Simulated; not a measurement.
# GaP: Bi on a Ga site

Level of theory: PBE, no spin polarisation, scalar-relativistic; plane waves to 420 eV (PAW set soft_2), k-mesh 2×2×2 shifted by half a step.

The relaxed host crystal (Kohn–Sham gap 1.58 eV):

```cif
data_structure
_symmetry_space_group_name_H-M 'P 1'
_symmetry_Int_Tables_number 1
_cell_length_a 3.8927
_cell_length_b 3.8927
_cell_length_c 3.8927
_cell_angle_alpha 60.000
_cell_angle_beta 60.000
_cell_angle_gamma 60.000
_cell_volume 41.71
loop_
_atom_site_label
_atom_site_type_symbol
_atom_site_fract_x
_atom_site_fract_y
_atom_site_fract_z
_atom_site_occupancy
Ga1 Ga 0.00000 0.00000 0.00000 1
P1 P 0.25000 0.25000 0.25000 1
```

Supercell of 32 atoms, rows of the matrix [[1,1,-3],[1,1,1],[1,-3,1]] times the cell vectors; Bi on a Ga site at (0.000, 0.000, 0.000) in fractions of the cell above. Atoms are relaxed at the host's cell.

Distances from the Bi atom (Å), by shell of the perfect crystal:

```
shell  perfect crystal  relaxed, charge 0
  4 P             2.38               2.71
```

| charge | gap of the cell on the mesh (eV) | carriers |
| --- | --- | --- |
| 0 | 0.86 | none in the bands |

On this mesh the host's own supercell has a gap of 2.30 eV.

Formation energy of the neutral defect: 2.75 eV, taking atoms from and to the elements' standard states (no corrections for gases), so it belongs to those chemical potentials alone.

Caveats: semilocal functionals make gaps too small, which shifts levels too; small supercell, so energies and levels can be off by tenths of an eV; the atoms kept the symmetry of the start, so a distorted state could lie lower.

Bismuth pushes its P neighbours strongly outwards, from 2.38 to 2.71 Å, while the gap on the common mesh falls from 2.30 to 0.86 eV with no carriers in the bands. Both changes fit the electron count. Bi brings a surplus electron pair to the Ga site, and this pair probably fills a localised, antibonding combination of Bi s and P p orbitals split off into the host gap. The smaller gap would then separate this filled level from the empty conduction states, rather than mark a narrowing of the GaP bands themselves. Occupation of the antibonding state weakens the Bi–P bonds and adds to the expansion already expected from the larger size of Bi, though the single relaxed distance can't separate the two effects. The neutral centre thus resembles trivalent Bi with a retained s pair more than a shallow donor that has released its electrons. Whether it can give up one or both of them at accessible Fermi levels remains open, since the mesh gap is not an ionisation energy.

Cost: 4 of the runs behind this (inputs of 2 to 32 atoms) needed 0.91 to 35 s of wall time each, on 8 threads of Arm Neoverse V2. Among them: PBE cell relaxation (2 atoms), 1.5 s; PBE single point (32 atoms), 6.8 s; PBE relaxation (32 atoms), 35 s. Launch command: `dft run input.yaml --threads 8 --pin off --max-ram 16384MiB --backend cpu --events-out ev --progress --plain --runs-dir out`. Each time covers all that its run computed. The machines were shared, and the program was a development build.
